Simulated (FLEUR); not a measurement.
Runs of FLEUR MaX-R8.1 (later development tree) on EuMg2Sb2. Symmetry: P-3m1, No. 164, trigonal system. The conventional cell has a = 4.695 Å, b = 4.695 Å, c = 7.724 Å, α = 90.00°, β = 90.00°, γ = 120.00°. Eu (site symmetry -3m) has 6 Sb at 3.34 Å as nearest neighbours. Around Sb (site symmetry 3m) lie 4 Mg at 2.86 to 2.92 Å. Mg (site symmetry 3m) is surrounded by 4 Sb at 2.86 to 2.92 Å. 

```csv
task,level,gmax,muffin-tin radii,max iterations,mixer history,density convergence,kmax,gap on the mesh (eV),moment (μB)
band structure,r2SCAN,13.4 1/bohr,"Eu 2.66, Sb 2.66, Mg 2.27 bohr",80,30,0.0001 me/bohr^3,4.32 1/bohr,0.12,7.00
band structure,LDA,13.4 1/bohr,"Eu 2.66, Sb 2.66, Mg 2.27 bohr",60,15,1e-05 me/bohr^3,4.32 1/bohr,-,7.00
band structure,PBEsol,13.4 1/bohr,"Eu 2.66, Sb 2.66, Mg 2.27 bohr",60,15,1e-05 me/bohr^3,4.32 1/bohr,-,7.00
single point,PBEsol,13.6 1/bohr,"Eu 2.66, Sb 2.66, Mg 2.23 bohr",60,15,1e-05 me/bohr^3,4.39 1/bohr,(a),7.00
```

Alike in all rows: potentials or basis all-electron, FLAPW; spin collinear, ferromagnetic start; cell as given; k mesh 7 × 7 × 4; smearing fermi-dirac 0.05 eV.

Question: Fill in the values left out.

Answer: (a) none.

Caveats: spin-orbit coupling is left out, which moves the levels of the heavy elements; a cell with one magnetic atom can't hold antiferromagnetic order, which such compounds often take; without U or exact exchange the f levels are misplaced, which can close gaps and shift moments and volumes; the meta-GGA is that of a development version, with a GGA for the radial functions and cores and without core tails (some runs).

A k mesh can miss the band edges, and the runs leave out spin-orbit coupling on Eu, Sb.

Not every run made on this cell is shown here.

Wall time of the runs with 5 atoms in the input: PBEsol single point, 5.7 min; LDA band structure, 7.3 min; r2SCAN band structure, 9.2 min; PBEsol band structure, 20 min. They ran on 4 MPI ranks of various AMD EPYC and Intel Xeon processors. Launch command of the longest: `inpgen -f crystal.txt -profile fastHighL; mpirun -n 4 fleur_MPI -pe_per_kpt 1; mpirun -n 4 fleur_MPI -pe_per_kpt 1 (bands)`. Each time covers all that its run computed. The hosts were shared with other jobs, which can slow a run.
